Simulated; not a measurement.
Debugging a calculation of SnAu

Someone meant to compute SnAu with PBEsol, plane waves and PAW and wrote this input.

```yaml
crystal:
  lattice:
    - [4.3139984447, 0.0, 0.0]
    - [-2.1569992223, 3.736032245, 0.0]
    - [0.0, 0.0, 5.512]
  atoms:
    - { symbol: Sn, position: [0.3333333333, 0.6666666667, 0.25] }
    - { symbol: Sn, position: [0.6666666667, 0.3333333333, 0.75] }
    - { symbol: Au, position: [0.0, 0.0, 0.0] }
    - { symbol: Au, position: [0.0, 0.0, 0.5] }
basis:
  ecutwfc: 420
kpoints:
  mp_grid: { grid: [12, 12, 8] }
hamiltonian:
  xc: pbesol
scf:
  occupations: { method: gaussian, width: 0.1 }
  max_iter: 1
output:
  forces: true
  stress: true
  eigenvalues: true
```

Command:

```bash
dft run input.yaml --threads 1 --pin off --max-ram 2560MiB --backend cpu --events-out ev --progress --plain --runs-dir out
```

Output, shortened (HF is the Harris–Foulkes energy, dr2 the density residual in eV):

```text
Pseudopotential: Sn, paw, valence charge 14, recommended cutoff 420 eV (normal)
Pseudopotential: Au, paw, valence charge 19, recommended cutoff 420 eV (normal)
Crystal: 4 atoms, lattice volume = 88.838 Å³
Basis set: ecut = 420 eV, 1753 PW (Γ), exchange–correlation on 60×60×80 points (8 copies of the dense FFT grid, shifted against one another)
Bands: 40, of which v1, the nominal top of the filled ones, is band 33 counted from 1 (32 counted from 0)
Symmetry: 24 space group operations
Space group: P63/mmc (ITA 194), of the structure as read, at distance tolerance 4.5e-5 Å
k-points: 95 of 1152
PAW frozen core: Sn, regenerated for the run's functional, and the local potential with it (the file was generated under x = pbe(κ = 0.804, μ = 0.2195), c = pbe(β = 0.0667))
PAW frozen core: Au, regenerated for the run's functional, and the local potential with it (the file was generated under x = pbe(κ = 0.804, μ = 0.2195), c = pbe(β = 0.0667))
Initial density: superposition of atomic densities, corrected by the library's trained network
SCF iter   1: HF=-37914.543486 eV  Δρ=4.00e-3  dr2=1.13e-2
Error: did not converge after 1 iterations: dr2 = 1.13e-2 (threshold 1.00e-7), under the density mixer `msr1`, which `scf.mixing.algorithm: auto` chose by the deck's other keys (type `scf.mixing.algorithm: msr1` to keep it); raise `scf.max_iter`, which need not help a stalled SCF …
```

Question: What is the cause?
A. An atom left out of the cell, with fixed occupations
B. A charge on a gapped cell under fixed occupations
C. Too few SCF iterations allowed
D. Lattice vectors converted from bohr twice
E. Fixed occupations on a metal

Answer: C. The limit came before the density residual met its threshold. The cure is a higher or no limit.

Fix:

```diff
 scf:
-  max_iter: 1
```

The mended run converges, with no gap, a pressure of 1.58 GPa.

Time of the mended run: 22 s on 1 thread of Arm Neoverse V2, with other jobs on the host, peak memory 0.49 GiB.